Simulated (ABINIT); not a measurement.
Crystal: HoN.

```xyz
2
Lattice="0.0000 2.4350 2.4350 2.4350 0.0000 2.4350 2.4350 2.4350 0.0000" Properties=species:S:1:pos:R:3 pbc="T T T"
Ho    0.0000    0.0000    0.0000
N     2.4350    2.4350    2.4350
```

* Program: ABINIT 10.8.3 (patched build)
* Task: relaxation of cell and atoms
* Functional: PBE
* Potentials or basis: JTH PAW PBE v2.0
* Cutoff: 898 eV
* k mesh: 7 × 7 × 7
* Occupations: fermi-dirac, width 0.05 eV
* Spin: collinear spin, ferromagnetic start
* Starting moments: [4.0, 0.0] μB

At the start: pressure 5.3 GPa; volume 14.44 Å³/atom.

How do energy, volume and symmetry change on relaxing?

Over 4 steps the energy falls by 8.3 meV/atom and the volume is 14.95 Å³/atom (+3.6 %); space group Fm-3m (No. 225, to 0.05 Å); moment 3.99 μB per cell.

The path:
```csv
step,energy change (eV),largest force (eV/Å),pressure (GPa),volume (Å³)
1,0.0000,0.0000,5.31,28.88
2,-0.0118,0.0000,2.76,29.35
3,-0.0165,0.0000,0.10,29.88
4,-0.0165,0.0000,0.00,29.90
```

Final structure:
```cif
data_structure
_symmetry_space_group_name_H-M 'P 1'
_symmetry_Int_Tables_number 1
_cell_length_a 3.4839
_cell_length_b 3.4839
_cell_length_c 3.4839
_cell_angle_alpha 60.000
_cell_angle_beta 60.000
_cell_angle_gamma 60.000
_cell_volume 29.90
loop_
_atom_site_label
_atom_site_type_symbol
_atom_site_fract_x
_atom_site_fract_y
_atom_site_fract_z
_atom_site_occupancy
Ho1 Ho 0.00000 0.00000 0.00000 1
N1 N 0.50000 0.50000 0.50000 1
```

Caveat: the magnetic or orbital state may not be the lowest; without U or exact exchange the f levels are misplaced, which can close gaps and shift moments and volumes.

The PBE cell relaxation behind this (2 atoms in its input) needed 9.6 min on one thread of Arm Neoverse V2. Launch command: `abinit run.abi > log 2>&1`. The host was shared with other jobs.
